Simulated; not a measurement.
The system is AlAs.

```
As Al
1.0
     0.00000    2.64846    2.64846
     2.64846    0.00000    2.64846
     2.64846    2.64846    0.00000
As Al
1 1
Direct
  0.00000 0.00000 0.00000
  0.50000 0.50000 0.50000
```

Measurements of this composition are mostly on another form, of space group No. 216.

| Property | Result |
| --- | --- |
| Program | unnamed code |
| Task | relaxation of cell and atoms |
| Functional | RPBE |
| Dispersion | D4 |
| Potentials or basis | built-in PAW |
| Cutoff | 420 eV (not typed: the program's choice for these potentials) |
| k mesh | 9 × 9 × 9 |
| Occupations | fermi-dirac, width 0.05 eV |
| Spin | no spin polarisation |

At the start: volume 18.58 Å³/atom.

How do energy, volume and symmetry change on relaxing?

It ends after 5 steps and the volume is 17.46 Å³/atom (-6.0 %); space group Fm-3m (No. 225, to 0.05 Å).

Step by step:
```tsv
step	energy change (eV)	largest force (eV/Å)	volume (Å³)
1	0.0000	0.0000	37.15
2	-0.0385	0.0000	34.55
3	-0.0396	0.0000	34.96
4	-0.0396	0.0000	34.92
5	-0.0392	0.0000	34.92
```

Final structure:
```xyz
2
Lattice="0.0000 2.5942 2.5942 2.5942 0.0000 2.5942 2.5942 2.5942 0.0000" Properties=species:S:1:pos:R:3 pbc="T T T"
As    0.0000    0.0000    0.0000
Al    2.5942    2.5942    2.5942
```

Caveat: the plane-wave basis is chosen anew once the cell has moved, so the energies of steps on either side of that aren't comparable; pairwise dispersion overbinds metals, which lowers pressure and volume; the PAW data sets come from PBE, with cores solved anew for the run's functional, which leaves a small shift of forces and pressure.

Run time: the RPBE+D4 cell relaxation behind this (2 atoms in its input) took 4.2 s of wall time on 2 threads of Arm Neoverse V1, with a peak memory of 0.31 GiB. Launch command: `dft run input.yaml --threads 2 --pin off --max-ram 5632MiB --backend cpu --events-out ev --progress --plain --runs-dir out`. The host was shared, so the time is rough. The program was a development build.
